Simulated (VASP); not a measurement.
# AlAs under changes of volume

One of the cells (18.967 Å³/atom); the others are scaled copies at fixed shape and fractional positions:

```xyz
4
Lattice="3.8100 0.0000 0.0000 -1.9050 3.2995 0.0000 0.0000 0.0000 6.0352" Properties=species:S:1:pos:R:3 pbc="T T T"
As    0.0000    2.1997    1.5088
As    1.9050    1.0998    4.5264
Al    0.0000    0.0000    0.0000
Al    0.0000    0.0000    3.0176
```

Measurements of this composition are mostly on another form, of space group No. 216.

| Property | Result |
| --- | --- |
| Program | VASP 6.6.1 |
| Functional | PBE |
| Potentials or basis | VASP PAW PBE potentials, release 64 (As, Al) |
| Cutoff | 520 eV |
| k mesh | 8 × 8 × 5 |
| Occupations | fermi-dirac, width 0.05 eV |
| Spin | no spin polarisation |

```tsv
volume (Å³/atom)	energy over the lowest point (meV/atom)	pressure (GPa)
17.480	17.51	5.9
17.852	6.37	3.7
18.223	?	?
18.967	0.00	-1.6
19.339	5.37	-3.0
19.711	13.84	-4.2
```

**Question.** What does the run at 18.223 Å³/atom give?

**Answer.** Energy over the lowest point 0.06 meV/atom; pressure 1.8 GPa.

Worked out: A Birch-Murnaghan fit of order 3 (a polynomial in V^(-2/3)) to the other rows has its minimum at 18.59 Å³/atom with B0 = V·E''(V) = 83 GPa and B' = 4.5 at fixed shape and positions, which overstates the stiffness. It gives 0.08 meV/atom at 18.223 Å³/atom, against the run's 0.06, and -dE/dV = 1.8 GPa, against 1.8.

Energies are extrapolated to zero smearing.

Cost: 5 timed runs behind this (PBE equation of state; inputs of 4 atoms) took 27 to 35 s of wall time each (median 29 s), on one MPI rank of Intel Xeon Platinum 8259CL (Skylake/Cascade Lake). Launch command: `mpirun -np 1 vasp_std > vasp.out`. The hosts were shared with other jobs.
